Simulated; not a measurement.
Runs of the program on BeB2. The structure is hexagonal, space group P6/mmm (No. 191). The conventional cell has a = 2.930 Å, b = 2.930 Å, c = 2.877 Å, α = 90.00°, β = 90.00°, γ = 120.00°. B (site symmetry -6m2) has 3 B at 1.69 Å as nearest neighbours. Be (site symmetry 6/mmm) has 12 B at 2.22 Å as nearest neighbours. The cell comes from a database or a generator and needn't be the stable form of this composition.

```csv
share of exact exchange,gap on the mesh (eV),pressure (GPa)
0.2,none,-1.8
0.1,none,(a)
0.15,none,-1.4
0.05,none,-0.7
```

Alike in all rows: task single point; level HSE06 form with a typed share of exact exchange; potentials or basis built-in PAW; no spin polarisation; cell as given; k mesh 5 × 5 × 5; cutoff (eV) 420; smearing fermi-dirac 0.05 eV; the mesh is coarse, so values aren't converged.

Task: Estimate the missing entries.

Result: (a) -1.1.

Caveats: all runs use coarse meshes; the PAW data sets come from PBE, with cores solved anew for the run's functional, which leaves a small shift of forces and pressure; the thresholds are loose for stress.

A gap of «none» marks a metal or a gap under the smearing width.

Timing: 4 timed runs behind this (inputs of 3 atoms) took 7.1 to 8.5 s of wall time each, on 2 threads of Intel Xeon Platinum 8259CL (Skylake/Cascade Lake). Launch command: `dft run input.yaml --threads 2 --pin off --max-ram 5632MiB --backend cpu --events-out ev --progress --plain --runs-dir out`. The hosts were shared with other jobs. The program was a development build.
